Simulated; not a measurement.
What strain does to PbHfO3 (Pm-3m)

PbHfO3 (Pm-3m) from a database of computed structures, relaxed with r2SCAN in a plane-wave code. It is cubic, Pm-3m (No. 221); conventional cell a = 4.132 Å, 14.11 Å³ an atom. Hf has 6 O at 2.07 Å; Pb has 12 O at 2.92 Å; O has 2 Hf at 2.07 Å and 4 Pb at 2.92 Å.

The axes x, y and z are those of this cell:
```
CELL_PARAMETERS angstrom
4.13199 0.00000 0.00000
0.00000 4.13199 0.00000
0.00000 0.00000 4.13199
ATOMIC_POSITIONS crystal
Hf 0.50000 0.50000 0.50000
Pb 0.00000 0.00000 0.00000
O 0.00000 0.50000 0.50000
O 0.50000 0.00000 0.50000
O 0.50000 0.50000 0.00000
```

Unstrained: With PBE the gap is 2.467 eV and direct, at X. r2SCAN gives a direct gap of 2.914 eV at X. With HSE06 the gap is 3.505 eV and direct, at X. Meshes: PBE 6×6×6, r2SCAN 6×6×6, HSE06 4×4×4. Strains are changes of length per length. After each strain the atoms were relaxed again with r2SCAN within the symmetry that the strain leaves, so tilts or polar shifts that break it weren't tested; points keep the names that they have in the unstrained zone. Spin-unpolarised throughout; all numbers are computed.

Changes of the least gap in eV (an overlap counts as a negative gap):
```csv
strain,volume change (%),space group,PBE,r2SCAN,HSE06,"energy rise, r2SCAN (meV/atom)"
uniaxial -5.32 % along x,-5.3,P4/mmm,-0.388,-0.386,-0.440,52.9
isotropic -2.49 % on every length,-7.3,Pm-3m,+0.016,+0.026,-0.011,47.8
uniaxial +2.59 % along z,+2.6,P4/mmm,-0.176,-0.155,-0.104,9.3
```

Uniaxial -5.32 % along x, other directions held. HSE06: the gap goes from 3.505 to 3.065 eV (-0.440 eV). Stress change with r2SCAN, compression positive: xx +24.86, yy +5.64, zz +5.64 GPa.

Isotropic -2.49 % on every length. HSE06: the gap goes from 3.505 to 3.494 eV (-0.011 eV). Stress change with r2SCAN, compression positive: xx +15.92, yy +15.92, zz +15.92 GPa. For HSE06, dE_g/d ln V = 0.1 eV over this step.

Uniaxial +2.59 % along z, other directions held. PBE: the gap goes from 2.467 to 2.291 eV (-0.176 eV); it turns from direct (X) to indirect (M → X [(0, 1/2, 0)]). r2SCAN: the gap goes from 2.914 to 2.759 eV (-0.155 eV); it turns from direct (X) to indirect (M → X [(0, 1/2, 0)]). HSE06: the gap goes from 3.505 to 3.401 eV (-0.104 eV). Stress change with r2SCAN, compression positive: xx -2.30, yy -2.30, zz -7.83 GPa.

Spin-orbit coupling is left out; in compounds of Pb, Bi, Tl or Hg it can lower a gap by up to about 1 eV, split its edges or invert the bands.

The meshes of the hybrids are coarse, so their gaps aren't converged to the digits shown.

Wall-clock times with 5 atoms in the input: PBE single point (4 runs), 1.1 to 1.7 s each; r2SCAN single point (4 runs), 2.1 to 4.1 s each; HSE06 single point (4 runs), 28 to 33 s each. They ran on 4 threads of Arm Neoverse V2. Launch command: `dft run input.yaml --threads 4 --pin off --max-ram 4608MiB --backend cpu --events-out ev --progress --plain --runs-dir out`. Each time covers all that its run computed. The hosts were shared, and the program was a development build.
